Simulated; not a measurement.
**BaO: stress in a strained cell**

Aim: deform BaO (xy engineering shear strain of -2 %) and compute stress, forces and field gradients with LAPW, PAW and all-electron datasets made for the crystal.

Method: DFT PBE, scalar-relativistic.

## Step 1: The system as given

The structure is cubic, space group Fm-3m (No. 225). Conventional cell: a = 5.500 Å, b = 5.500 Å, c = 5.500 Å, α = 90.00°, β = 90.00°, γ = 90.00°. Ba (site symmetry m-3m) is surrounded by 6 O at 2.75 Å. Around O (site symmetry m-3m) lie 6 Ba at 2.75 Å.

As a file:

```xyz
2
Lattice="0.0000 2.7500 2.7500 2.7500 0.0000 2.7500 2.7500 2.7500 0.0000" Properties=species:S:1:pos:R:3 pbc="T T T"
Ba    0.0000    0.0000    0.0000
O     2.7500    2.7500    2.7500
```

Atoms are numbered in the order of the input: Ba1, O2.

## Step 2: After the deformation

Space group Fm-3m before, Immm after.

## Step 3: All-electron LAPW

Contents of input.yaml:

```yaml
crystal:
  lattice:
    - [-0.0275, 2.75, 2.75]
    - [2.75, -0.0275, 2.75]
    - [2.7225, 2.7225, 0.0]
  atoms:
    - { symbol: Ba, position: [0.0, 0.0, 0.0] }
    - { symbol: O, position: [0.5, 0.5, 0.5] }
kpoints:
  mp_grid: { grid: [9, 9, 9] }
scf:
  occupations: { method: fermi_dirac, width: 0.02 }
hamiltonian:
  xc: pbe
  pseudopotentials: { kind: all_electron, lapw: { basis_error: 0.001 } }
output:
  forces: true
  stress: true
  eigenvalues: true
```

Standard output (excerpt; [...] marks lines left out):

```text
LAPW: plane waves up to 7.212 Å⁻¹, error target 1.0e-3 eV per atom; small_component_spin mean_spin; O in spheres of 1.300 Å, 6 of its electrons in bands, Dirac shells []; Ba in spheres of 1.450 Å, 28 of its electrons in bands, Dirac shells []
[...]
Pseudopotentials: kind: all_electron
Pseudopotential: Ba, LAPW, valence charge 28, Koelling and Harmon's equation, gaussian nucleus
Pseudopotential: O, LAPW, valence charge 6, Koelling and Harmon's equation, gaussian nucleus
Functional definition: PBE
[...]
Crystal: 2 atoms, lattice volume = 41.590 Å³
Basis set: ecut = 198.17860366021412 eV, 263 PW (Γ), exchange–correlation at level 2
Bands: 21, of which v1, the nominal top of the filled ones, is band 17 counted from 1 (16 counted from 0)
Symmetry: 8 space group operations
Space group: Immm (ITA 71), of the structure as read, at distance tolerance 3.5e-5 Å
k-points: 125 of 729
[...]
SCF iter   1: F=—  HF=-223425.709585 eV  |F-HF|=—  |Δ(HF+E_count)|=         —  Δρ=6.38e-2  dr2=2.97e0  ethr=8.74e-3  ⟨swp⟩=2.0  Hψ=17800  notcnv=0
[...]
the basis was enlarged: its passes take 109.0 KiB over the memory plan, 1 of 1 planned eigensolver slots
[...]
SCF iter   9: F=-223423.217687 eV  HF=-223423.217687 eV  |F-HF|=4.37e-10  |Δ(HF+E_count)|=   1.25e-6  Δρ=1.77e-6  dr2=9.86e-10  ethr=1.04e-9  ⟨swp⟩=3.0  Hψ=9291  notcnv=0
[...]
SCF converged after 9 iterations
Free energy (F): -223423.217687 eV
[...]
E sigma→0 (E₀):  -223423.217687 eV
Fermi energy:    12.685200 eV
[...]
--- Forces (eV/Å), atoms counted from 1 ---
  atom   1  Ba     0.00000000     0.00000000     0.00000000
  atom   2  O      0.00000000    -0.00000000    -0.00000000
[...]
--- Stress (GPa, compression-positive) ---
        3.030484       0.684368       0.000000
        0.684368       3.030484      -0.000000
        0.000000      -0.000000       3.012726
  P = ⅓ Tr σ = 3.0246 GPa (30.246 kbar)
--- Band table (eV; the first three rows and the last of 125) ---
  k-point 0: bands = ["-223.6282", "-160.7526", "-160.7506", "-160.7487", "-69.5438", "-69.5426", "-69.5406", "-69.5313", "-69.5309", "-14.1349", "-3.3940", "1.3738", "1.3907", "1.4101", "11.1666", "11.1739", "11.1843", "15.3734", "16.2972", "16.4156", "16.5408"]
[...]
```

It took 14 s on 1 thread, shared host.

This run gives: pressure 3.02 GPa; gap on the k mesh 2.05 eV (an odd mesh misses the zone boundary).

## Step 4: PAW on the default files

input.yaml, as its differences from that of step 3:

```diff
@@ -14,3 +14,3 @@
   xc: pbe
-  pseudopotentials: { kind: all_electron, lapw: { basis_error: 0.001 } }
+  pseudopotentials: { kind: paw }
 output:
@@ -19 +19,2 @@
   eigenvalues: true
+  efg: { contact_densities: true }
```

Standard output (excerpt; [...] marks lines left out):

```text
Ba: output.efg is read without spin–orbit coupling, which moves field gradients at and beside such atoms by some per cent and up to a factor of two; PAW files take it under magnetization.noncollinear and magnetization.spin_orbit
[...]
Pseudopotentials: kind: paw
Pseudopotential: Ba, paw, valence charge 10, recommended cutoff 420 eV (normal)
Pseudopotential: O, paw, valence charge 6, recommended cutoff 420 eV (normal)
[... 1 set-up line as earlier in the session ...]
[...]
Crystal: 2 atoms, lattice volume = 41.590 Å³
Basis set: ecut = 420 eV, 853 PW (Γ), exchange–correlation on 54×54×54 points (8 copies of the dense FFT grid, shifted against one another)
Bands: 12, of which v1, the nominal top of the filled ones, is band 8 counted from 1 (7 counted from 0)
[... 2 set-up lines as earlier in the session ...]
k-points: 125 of 729
[...]
Fermi energy:    9.882347 eV
[...]
--- Forces (eV/Å), atoms counted from 1 ---
  atom   1  Ba     0.00000000     0.00000000     0.00000000
  atom   2  O      0.00000000     0.00000000     0.00000000
[...]
--- Stress (GPa, compression-positive) ---
        3.019740       0.685345       0.000000
        0.685345       3.019740      -0.000000
        0.000000      -0.000000       3.001958
  P = ⅓ Tr σ = 3.0138 GPa (30.138 kbar)
--- PAW observables at the nuclei: V_zz in 10²¹ V/m², potentials from the cell's mean, atoms counted from 1 ---
  atom   1  Ba V_zz =    +1.444555   η = 0.9609   by run symmetry: allowed
            electrostatic potential = -9626.264241 V   contact ρ = 2065465.798804 e/Å³
  atom   2  O  V_zz =    -0.048563   η = 0.8957   by run symmetry: allowed
            electrostatic potential = -627.943380 V   contact ρ = 2158.221760 e/Å³
--- Band table (eV; the first three rows and the last of 125) ---
  k-point 0: bands = ["-16.9350", "-6.1990", "-1.4275", "-1.4107", "-1.3914", "8.3623", "8.3694", "8.3802", "12.5699", "13.4950", "13.6133", "13.7385"]
[...]
```

It took 3.7 s on 1 thread, shared host.

This run gives: pressure 3.01 GPa; gap on the k mesh 2.05 eV (an odd mesh misses the zone boundary); Vzz Ba1 1.44 (η = 0.96), O2 -0.05 (η = 0.90) (10²¹ V/m²).

## Step 5: All-electron PAW on datasets made for the crystal

input.yaml, as its differences from that of step 4:

```diff
@@ -14,3 +14,3 @@
   xc: pbe
-  pseudopotentials: { kind: paw }
+  pseudopotentials: { kind: all_electron, datasets: crystal }
 output:
```

Standard output (excerpt; [...] marks lines left out):

```text
[...]
Ba: output.efg is read without spin–orbit coupling, which moves field gradients at and beside such atoms by some per cent and up to a factor of two; PAW files take it under magnetization.noncollinear and magnetization.spin_orbit
[...]
[... 1 set-up line as earlier in the session ...]
Pseudopotential: Ba, paw, valence charge 10, recommended cutoff 320 eV (normal), Koelling and Harmon's equation, gaussian nucleus
Pseudopotential: O, paw, valence charge 6, recommended cutoff 320 eV (normal), Koelling and Harmon's equation, gaussian nucleus
[... 1 set-up line as earlier in the session ...]
[...]
Crystal: 2 atoms, lattice volume = 41.590 Å³
Basis set: ecut = 320 eV, 537 PW (Γ), exchange–correlation on 48×48×48 points (8 copies of the dense FFT grid, shifted against one another)
Bands: 12, of which v1, the nominal top of the filled ones, is band 8 counted from 1 (7 counted from 0)
[... 1 set-up line as earlier in the session ...]
[...]
--- Forces (eV/Å), atoms counted from 1 ---
  atom   1  Ba     0.00000000     0.00000000     0.00000000
  atom   2  O      0.00000000     0.00000000     0.00000000
[...]
--- Stress (GPa, compression-positive) ---
        3.026888       0.684316       0.000000
        0.684316       3.026888      -0.000000
        0.000000      -0.000000       3.009011
  P = ⅓ Tr σ = 3.0209 GPa (30.209 kbar)
--- PAW observables at the nuclei: V_zz in 10²¹ V/m², potentials from the cell's mean, atoms counted from 1 ---
  atom   1  Ba V_zz =    +1.445343   η = 0.9610   by run symmetry: allowed
            electrostatic potential = -9626.160738 V   contact ρ = 2065105.330831 e/Å³
  atom   2  O  V_zz =    -0.046891   η = 0.9203   by run symmetry: allowed
            electrostatic potential = -628.003898 V   contact ρ = 2158.745261 e/Å³
--- Band table (eV; the first three rows and the last of 125) ---
  k-point 0: bands = ["-14.1351", "-3.3940", "1.3737", "1.3906", "1.4100", "11.1666", "11.1739", "11.1843", "15.3734", "16.2972"]
[...]
```

Wall time 13 s (1 thread, shared host).

Result: pressure 3.02 GPa; gap on the k mesh 2.05 eV (an odd mesh misses the zone boundary); Vzz Ba1 1.45 (η = 0.96), O2 -0.05 (η = 0.92) (10²¹ V/m²).

## Step 6: Side by side

Stress (GPa, compression positive):

```
          method    xx    yy    zz    yz    xz    xy
            LAPW  3.03  3.03  3.01  0.00  0.00  0.68
             PAW  3.02  3.02  3.00  0.00  0.00  0.69
crystal datasets  3.03  3.03  3.01  0.00  0.00  0.68
```

| method | pressure (GPa) | gap on the k mesh (eV) | Vzz Ba1 (10²¹ V/m²) | Vzz O2 (10²¹ V/m²) | SCF cycles, all passes | time |
| --- | --- | --- | --- | --- | --- | --- |
| LAPW | 3.02 | 2.05 | – | – | 9 | 14 s |
| PAW | 3.01 | 2.05 | 1.44 | -0.05 | 7 | 3.7 s |
| crystal datasets | 3.02 | 2.05 | 1.45 | -0.05 | 12 | 13 s |

## Step 7: Results

| quantity | value |
| --- | --- |
| pressure | LAPW 3.02, PAW 3.01, crystal datasets 3.02 GPa |
| largest shear or deviatoric stress (LAPW) | 0.68 GPa |

The largest part of the stress beyond the pressure is 0.68 GPa in size, in the xy component; the atoms are carried along and not relaxed. No run of the undeformed cell stands beside it, so the pressure holds what the given cell had before the change. PAW: stress within 0.01 GPa of LAPW. Crystal datasets: stress within 0.01 GPa of LAPW. Spin-orbit coupling is left out, though the cell holds Ba; in elements this heavy it can shift bands and gaps by tenths of an eV.

These are semilocal Kohn-Sham gaps, which aren't the measured quantity. Such gaps usually fall short of the measured ones.
